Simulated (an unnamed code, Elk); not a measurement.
CdS: the valence top measured from core levels

```
CELL_PARAMETERS angstrom
0.00000 2.94295 2.94295
2.94295 0.00000 2.94295
2.94295 2.94295 0.00000
ATOMIC_POSITIONS crystal
Cd 0.00000 0.00000 0.00000
S 0.75000 0.75000 0.75000
```

Atom numbers follow the list: Cd1, S2.

The cell is the one relaxed in the Materials Project (mp-2469), not relaxed further here; entries there can be hypothetical.

Level of theory: Elk 11.2.3 with local patches, DFT, PBE, all-electron APW+lo, Dirac cores, scalar-relativistic bands.

Numerical set-up: a Γ-centred 7×7×7 k mesh, Fermi–Dirac smearing of 0.0272 eV, R·Kmax = 8 on the mean sphere radius, lmax = 10, no spin polarisation; local orbitals for empty d or f shells were added to the species files; the unnamed code's LAPW agrees with Elk's plain run of this crystal within 0.15 eV in the gap (where the two part, Elk's levels and gaps are left out).

The cell is scaled evenly. Fractional coordinates are held (clamped ions).

Sphere radii are held at Cd 2.40, S 2.03 bohr; cores are solved by the Dirac equation on point nuclei.

Only quantities that a quadratic follows smoothly over the whole series are listed; rougher ones are left out.

```
ln(V/Vcell)  Cd 4s below the valence top (eV)  S 2p3/2 below the valence top (eV)
    -0.0619                           101.381                             148.918
    -0.0408                           101.336                             148.880
    -0.0101                           101.277                             148.829
     0.0000                           101.260                             148.813
     0.0100                           101.244                             148.798
     0.0198                           101.230                             148.783
     0.0392                           101.203                             148.756
     0.0583                           101.181                             148.731
```

Fit the series: how does the valence top move against each core level?

Least-squares fits y = p0 + p1 x + p2 x² to the rows give Cd 4s below the valence top (eV): p1 = -1.65, p2 = 5; S 2p3/2 below the valence top (eV): p1 = -1.55, p2 = 2.4. Were the core levels fixed on an absolute scale, p1 would be the deformation potential of the valence top; they shift too, and differently on each atom.

One run, at ln(V/Vcell) = -0.0202, is withheld. Predict its row.

The fits give 101.295, 148.845; the run gave 101.295, 148.845.

Wall-clock times with 2 atoms in the input: unnamed code, 16 s on one thread (processor not recorded). The unnamed code was a development build.
